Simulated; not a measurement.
**SrO: Ba on a Sr site**

Computed with an electronic-structure code, DFT PBE, scalar-relativistic, plane waves, PAW. Settings: 420 eV cutoff, 2×2×2 k-mesh, shifted by half a step, Gaussian smearing of 0.01 eV, collinear spin in charge +1, -1 alone.

Host crystal, relaxed:

```
Sr O
1.0
     0.00000    2.59745    2.59745
     2.59745    0.00000    2.59745
     2.59745    2.59745    0.00000
Sr O
1 1
Direct
  0.50000 0.50000 0.50000
  0.00000 0.00000 0.00000
```

Supercell of 32 atoms, rows in host cell vectors: -3 1 1; 1 -3 1; 1 1 1. Atoms relax at the host's cell, keeping the symmetry that the supercell leaves at the site. The cell is small, so energies carry finite-size errors of tenths of an eV. The host's Kohn–Sham gap is 3.33 eV. Atoms are taken from and returned to the elements' standard states. Charged cells are corrected for image charges with the computed static dielectric tensor (mean 21.0) and aligned with the host's potential at far atoms (alignment terms reach 0.23 eV; the program doubts the alignment in some charges, where it is up to 0.23 eV). No band-filling term is added, and the Fermi level counts from the host's valence band top.

Spin-orbit coupling is left out, which matters for the bands and energies of heavy elements. Starting moments were lost in some runs.

Defect: Ba on a Sr site set at (0.500, 0.500, 0.500) of the host cell. Before relaxation its nearest neighbours are 6 O at 2.60 Å.

```tsv
charge	E_f at the valence band top (eV)	over the neutral state (eV)	moment (μB)	largest move (Å)	atoms near the site
+1	0.74	0.09	1.00	0.06	6 O at 2.66 Å
0	0.65	0.00	0.00	0.07	6 O at 2.67 Å
-1	4.20	3.55	0.50	0.08	6 O at 2.68 Å
```

Among the charges computed the stable one is 0 at the valence band top and stays so across the gap. In charge +1, -1 the extra carrier would gain by moving to a band edge of the host, so it isn't bound in the gap. In charge +1, -1 the cell has partly filled bands: a level of the defect may be part filled, the carrier may sit in the host's bands, or levels may cross between the k points, so transitions that involve it are doubtful. Fractional moments come from partly filled bands of the small cell.

Cost: 7 of the runs behind this took 2.9 s to 1.8 min of wall time each (median 39 s), on 1 to 4 threads of Arm Neoverse N1 (where recorded). For example: PBE single point, 7.4 s on 4 threads; PBE relaxation (3 runs), 48 s to 1.8 min each on 4 threads. Launch command of the longest: `dft run input.yaml --threads 4 --pin off --max-ram 6144MiB --backend cpu --events-out ev --progress --plain --runs-dir out`. Each time covers all that its run computed. Some machines were shared, and the program was a development build.
